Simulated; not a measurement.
One atom moved along a line in VN2

Computed with DFT PBE, scalar-relativistic, plane waves, PAW. Cutoff 420 eV, Γ-centred 16×16×16 k-points, Gaussian smearing of 0.15 eV. No spin polarisation. Energies are free energies at this smearing, counted from the undisturbed cell; pressure is positive in compression.

The undisturbed cell (relaxed at this level; with this scan's settings it stands at 0.1 GPa):

```
V N
1.0
    -2.15335    2.15335    2.48424
     2.15335   -2.15335    2.48424
     2.15335    2.15335   -2.48424
V N
2 4
Direct
  0.25000 0.25000 0.00000
  0.75000 0.75000 0.00000
  0.11357 0.61357 0.72715
  0.61357 0.88643 0.50000
  0.88643 0.38643 0.27285
  0.38643 0.11357 0.50000
```

Atom 3 (N) is moved by x along the Cartesian unit vector (-0.707, -0.707, 0.000); the cell and all other atoms stay fixed. The cell is metallic on the mesh throughout.

| x (Å) | ΔE (meV/cell) |
| --- | --- |
| -0.6000 | 3054.6 |
| -0.2000 | 504.5 |
| 0.0000 | 0.0 |
| 0.4000 | 5839.8 |

Time and hardware: 4 of the runs behind this (PBE single point; inputs of 6 atoms) needed 26 to 75 s of wall time each, on one thread of Intel Xeon Platinum 8488C (Sapphire Rapids). The hosts were shared with other jobs. The program was a development build.
